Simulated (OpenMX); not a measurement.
Nb3Si:

```
Nb Si
1.0
     4.22000    0.00000    0.00000
     0.00000    4.22000    0.00000
     0.00000    0.00000    4.22000
Nb Si
3 1
Direct
  0.50000 0.50000 0.00000
  0.50000 0.00000 0.50000
  0.00000 0.50000 0.50000
  0.00000 0.00000 0.00000
```

Base run:

```yaml
Program: OpenMX 3.8.5
Functional: PBE
Potentials_or_basis: OpenMX 2013 PBE set, Nb7.0-s3p2d2, Si7.0-s2p2d1, grid cutoff 400 Ry
k_mesh: 5 × 5 × 5
Occupations: fermi-dirac, width 0.05 eV
Spin: no spin polarisation
```

Its results: band gap on the k mesh none (metal or under the smearing width); pressure -14.2 GPa.

Task: The run is repeated on the same cell with these changes: dispersion from none to D3(BJ). What comes out?

Result: Band gap on the k mesh none (metal or under the smearing width); pressure -19.4 GPa.

Dispersion adds attraction, which lowers the pressure at fixed volume and, as a term added to the energy, leaves the levels alone.

Caveats: the basis of atomic orbitals isn't converged, which shifts pressures, moduli and gaps; pairwise dispersion overbinds metals, which lowers pressure and volume (some runs).

Wall times with 4 atoms in the input: PBE+D3(BJ) single point, 2.9 min; PBE single point, 3.1 min. They ran on one thread of AMD EPYC 7R43 (Zen 3). The times give a sense of scale, and aren't a controlled comparison. The hosts were shared, so the times are rough.
